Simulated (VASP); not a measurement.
Runs of VASP 6.6.1 on TeO2. The structure is tetragonal, space group P4_12_12 (No. 92). The conventional cell has a = 4.808 Å, b = 4.808 Å, c = 7.612 Å, α = 90.00°, β = 90.00°, γ = 90.00°. Around Te (site symmetry 2) lie 4 O at 1.92 to 2.14 Å. O (site symmetry 1) has 2 Te at 1.92 to 2.14 Å as nearest neighbours. The cell was relaxed by an earlier calculation.

```csv
task,level,cell,gap on the mesh (eV),pressure (GPa),largest force (eV/Å)
electric field gradients,r2SCAN,as given,(a),(b),0.68
single point,PBE,ions relaxed at fixed cell,(c),2.7,0.05
relaxation of the atoms,PBE,atoms relaxed from: ions relaxed at fixed cell,2.97,2.7,0.02
electric field gradients,PBE,as given,3.13,7.8,1.10
```

Alike in all rows: potentials or basis VASP PAW PBE potentials, release 64 (Te, O); no spin polarisation; k mesh 4 × 4 × 3; cutoff (eV) 520; smearing fermi-dirac 0.02 eV.

Q: Fill in the values left out.

A: (a) 3.37; (b) -3.0; (c) 2.98.

Caveats: spin-orbit coupling is left out, which moves the levels of the heavy elements; an odd mesh through Γ misses points on the zone boundary, where band edges often lie; the PAW data sets were made with another functional, which shifts forces and pressure a little (some runs); forces of over 1 eV/Å show positions far from the minimum, so gaps and moduli don't describe the material at rest (some runs).

A k mesh can miss the band edges, and the runs leave out spin-orbit coupling on Te.

Run times: 4 timed runs behind this (inputs of 12 atoms) took 3.4 to 13 min of wall time each, on one MPI rank of AMD EPYC 7R13 (Zen 3). For example: PBE single point, 3.4 min; PBE relaxation, 13 min. Launch command: `mpirun -np 1 vasp_std > vasp.out`. The times give a sense of scale, and aren't a controlled comparison. The hosts were shared with other jobs, which can slow a run.
